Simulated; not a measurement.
LaP:

```
CELL_PARAMETERS angstrom
0.00000 3.01250 3.01250
3.01250 0.00000 3.01250
3.01250 3.01250 0.00000
ATOMIC_POSITIONS crystal
La 0.00000 0.00000 0.00000
P 0.50000 0.50000 0.50000
```

* Program: an electronic-structure code
* Task: relaxation of cell and atoms
* Functional: PBEsol
* Dispersion: D3(BJ)
* Potentials or basis: built-in PAW
* Cutoff: 420 eV (not typed: the program's choice for these potentials)
* k mesh: 8 × 8 × 8
* Occupations: fermi-dirac, width 0.05 eV
* Spin: no spin polarisation

At the start: volume 27.34 Å³/atom.

Q: Where does the relaxation end?

A: It ends after 4 steps and the volume is 25.78 Å³/atom (-5.7 %); space group Fm-3m (No. 225, to 0.05 Å).

Step by step:
```tsv
step	energy change (eV)	largest force (eV/Å)	volume (Å³)
1	0.0000	0.0000	54.68
2	-0.0431	0.0000	51.88
3	-0.0436	0.0000	51.55
4	-0.0434	0.0000	51.55
```

Final structure:
```
La P
1.0
     0.00000    2.95400    2.95400
     2.95400    0.00000    2.95400
     2.95400    2.95400    0.00000
La P
1 1
Direct
  0.00000 0.00000 0.00000
  0.50000 0.50000 0.50000
```

Caveat: the plane-wave basis is chosen anew once the cell has moved, so the energies of steps on either side of that aren't comparable; pairwise dispersion overbinds metals, which lowers pressure and volume; the PAW data sets come from PBE, with cores solved anew for the run's functional, which leaves a small shift of forces and pressure.

Cost: a run of the PBEsol+D3(BJ) cell relaxation behind this (2 atoms in its input) took 8.4 s of wall time on one thread of Intel Xeon at 2.3 GHz, with a peak memory of 0.39 GiB. Command: `dft run input.yaml --threads 1 --pin off --max-ram 3584MiB --backend cpu --events-out ev --progress --plain --runs-dir out`. The host was shared, so the time is rough. The program was a development build.
